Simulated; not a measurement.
Runs of the program on TiSi. Symmetry: Cmmm, No. 65, orthorhombic system. Conventional cell: a = 3.632 Å, b = 4.235 Å, c = 3.804 Å, α = 90.00°, β = 90.00°, γ = 90.00°. Ti (site symmetry mmm) is surrounded by 8 Si at 2.63 to 2.85 Å and 4 Ti at 2.79 Å. Si (site symmetry mmm) has 8 Ti at 2.63 to 2.85 Å and 4 Si at 2.79 Å as nearest neighbours. The cell comes from a database or a generator and needn't be the stable form of this composition.

| task | level | potentials or basis | U | cell | cutoff (eV) | smearing | gap on the mesh (eV) | pressure (GPa) |
| --- | --- | --- | --- | --- | --- | --- | --- | --- |
| relaxation of cell and atoms | PBEsol | all-electron LAPW, scalar-relativistic | - | relaxed to 30 GPa | - | fermi-dirac 0.05 eV | - | 30.0 |
| density of states | PBEsol+U | all-electron LAPW, scalar-relativistic | Ti d U = 2 eV | as given | 239 | fermi-dirac 0.05 eV | none | -1.6 |
| density of states | PBEsol+U | all-electron LAPW, scalar-relativistic | Ti d U = 6 eV | as given | 239 | fermi-dirac 0.05 eV | none | 8.5 |
| single point | PBE | all-electron LAPW, scalar-relativistic | - | as given | 240 | gaussian 0.1 eV | none | 0.0 |
| single point | PBEsol | all-electron LAPW, scalar-relativistic | - | as given | 239 | gaussian 0.02 eV | none | -4.4 |
| band structure | PBEsol | all-electron LAPW, scalar-relativistic | - | as given | 239 | fermi-dirac 0.05 eV | - | -4.3 |
| density of states | PBEsol+U | all-electron LAPW, scalar-relativistic | Ti d U = 8 eV | as given | 239 | fermi-dirac 0.05 eV | none | (a) |
| band structure | PBEsol | all-electron LAPW, inner shells corrected to Dirac's equation | - | as given | 239 | fermi-dirac 0.05 eV | - | -4.3 |
| relaxation of cell and atoms | PBEsol | all-electron LAPW, scalar-relativistic | - | relaxed to 10 GPa | - | fermi-dirac 0.05 eV | - | 10.0 |
| density of states | PBEsol | all-electron LAPW, scalar-relativistic | - | as given | 239 | fermi-dirac 0.05 eV | none | -4.3 |
| relaxation of cell and atoms | PBEsol | all-electron LAPW, scalar-relativistic | - | relaxed | - | fermi-dirac 0.05 eV | - | 0.0 |
| density of states | PBEsol+U | all-electron LAPW, scalar-relativistic | Ti d U = 4 eV | as given | 239 | fermi-dirac 0.05 eV | none | (b) |

Alike in all rows: no spin polarisation; k mesh 10 × 10 × 7; basis error allowed 0.001 eV/atom.

Q: Fill in the values left out.

A: (a) 18.2; (b) 2.4.

Caveats: U is the effective U less J, on atomic orbitals that reach past the spheres (some runs); U without spin polarisation on a metal has little footing (some runs); the U is typed as a test and isn't derived for this compound (some runs).

A gap of «none» marks a metal or a gap under the smearing width.

Time and hardware: 12 timed runs behind this (inputs of 2 atoms) needed 14 to 74 s of wall time each (median 22 s), on one thread of Arm Neoverse V1. Among them: PBEsol single point, 14 s; PBE single point, 15 s; PBEsol band structure (2 runs), 17 s each; PBEsol cell relaxation (3 runs), 55 to 74 s each. Launch command: `dft run input.yaml --threads 1 --pin off --max-ram 3072MiB --backend cpu --events-out ev --progress --plain --runs-dir out`. This isn't a like-for-like benchmark. The hosts were shared with other jobs. The program was a development build.
